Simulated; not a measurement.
Which of these structures of Fe lies lowest?

These are results of DFT, r2SCAN, all-electron LAPW, scalar-relativistic, not measurements.

Each cell is taken as listed (from a database or a relaxation; residual pressures are under 0.6 GPa and forces under 0.08 eV/Å), on meshes of about 0.2 Å⁻¹ spacing; energies are extrapolated to zero smearing, with no zero-point or thermal terms. Other structures, the observed one among them, may be missing from this set and lie lower. All runs are spin-polarised from parallel starts; other orders weren't tried.

Order the structures by energy per atom, lowest first, and give the differences.
A.
```cif
data_structure
_symmetry_space_group_name_H-M 'Fm-3m'
_symmetry_Int_Tables_number 225
_cell_length_a 3.6556
_cell_length_b 3.6556
_cell_length_c 3.6556
_cell_angle_alpha 90.000
_cell_angle_beta 90.000
_cell_angle_gamma 90.000
_cell_volume 48.85
loop_
_atom_site_label
_atom_site_type_symbol
_atom_site_symmetry_multiplicity
_atom_site_Wyckoff_symbol
_atom_site_fract_x
_atom_site_fract_y
_atom_site_fract_z
_atom_site_occupancy
Fe1 Fe 4 a 0.00000 0.00000 0.00000 1
```
(MP-relaxed cell mp-150; 17×17×17 mesh on the primitive cell, smearing 0.03 eV, P = -0.2 GPa, final moment 2.85 μB/atom)
B.
```cif
data_structure
_symmetry_space_group_name_H-M 'Im-3m'
_symmetry_Int_Tables_number 229
_cell_length_a 2.8630
_cell_length_b 2.8630
_cell_length_c 2.8630
_cell_angle_alpha 90.000
_cell_angle_beta 90.000
_cell_angle_gamma 90.000
_cell_volume 23.47
loop_
_atom_site_label
_atom_site_type_symbol
_atom_site_symmetry_multiplicity
_atom_site_Wyckoff_symbol
_atom_site_fract_x
_atom_site_fract_y
_atom_site_fract_z
_atom_site_occupancy
Fe1 Fe 2 a 0.00000 0.00000 0.00000 1
```
(MP-relaxed cell mp-13; 16×16×16 mesh on the primitive cell, smearing 0.08 eV, P = 0.2 GPa, final moment 2.63 μB/atom)

B (0 meV/atom), A (102 meV/atom).

Run times: of two timed runs behind this, the shorter took 22 s of wall time and the longer 35 s, on one thread (processor not recorded). Launch command of the longer: `dft run input.yaml --threads 1 --pin off --max-ram 3072MiB --backend cpu --events-out ev --progress --plain --runs-dir out`. The program was a development build.
